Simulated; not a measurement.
**TePdSe (P3m1): lattice vibrations**

```
CELL_PARAMETERS angstrom
3.92466 0.00000 0.00000
-1.96233 3.39886 0.00000
0.00000 0.00000 5.06168
ATOMIC_POSITIONS crystal
Te 0.00000 0.00000 0.73180
Pd 0.33333 0.66667 0.00928
Se 0.66667 0.33333 0.25892
```

Level of theory, where no other is named: r²SCAN, PAW on the program's default frozen-core files (fitted under PBE), scalar-relativistic. k mesh 10×10×8, Fermi-Dirac smearing of 0.080 eV, cutoff 500 eV. The cell was relaxed by PAW under this functional. The structure is one entry of a database and needn't be the stable phase.

Atoms are displaced by 0.0025 Å in the smallest supercells that hold the wave vectors of a 2×2×2 mesh. Negative values stand for unstable modes.

(1) What are the phonon energies at the solved wave vectors, in THz?

(2) Is the structure dynamically stable at these wave vectors?

(3) How do the optical zone-centre modes decompose, and which are active?

Answers

(1) 

```csv
q,point,modes (THz)
0.000 0.000 0.000,Gamma,"2.80 (×2), 4.34, 5.80 (×2), 5.92"
0.500 0.000 0.000,M,"2.40, 2.50, 2.90, 3.57, 3.66, 4.45, 5.51, 5.55, 5.75"
0.000 0.000 0.500,A,"1.03 (×2), 1.84, 3.68 (×2), 4.39, 5.86, 5.95 (×2)"
0.500 0.000 0.500,L,"2.04, 2.16, 2.52, 3.01, 4.02, 4.54, 5.35, 5.60, 5.77"
```

(2) Yes, no mode is unstable there; wave vectors off this mesh aren't tested.

(3) Point group 3m: Γ_opt = 2E + 2A1.

```
label   THz      activity     mostly
    E  2.80  IR and Raman  Se (56 %)
   A1  4.34  IR and Raman  Se (53 %)
    E  5.80  IR and Raman  Pd (66 %)
   A1  5.92  IR and Raman  Pd (65 %)
```

In a metal the activity is that of symmetry alone; free carriers screen the infrared modes.

Known limits: frozen-core PAW files fitted under PBE, their cores solved anew for the functional of the run; responses of metals move with mesh and smearing; no dispersion correction, so the spacing and stiffness between layers or molecules are poor.

Timing: the r2SCAN phonon run behind this needed 43 min of wall time on 2 threads of Arm Neoverse V2, with a peak memory of 4.5 GiB. Launch command: `dft run input.yaml --threads 2 --pin off --max-ram 6144MiB --backend cpu --events-out ev --progress --plain --runs-dir out`. The host was shared with other jobs. The program was a development build.
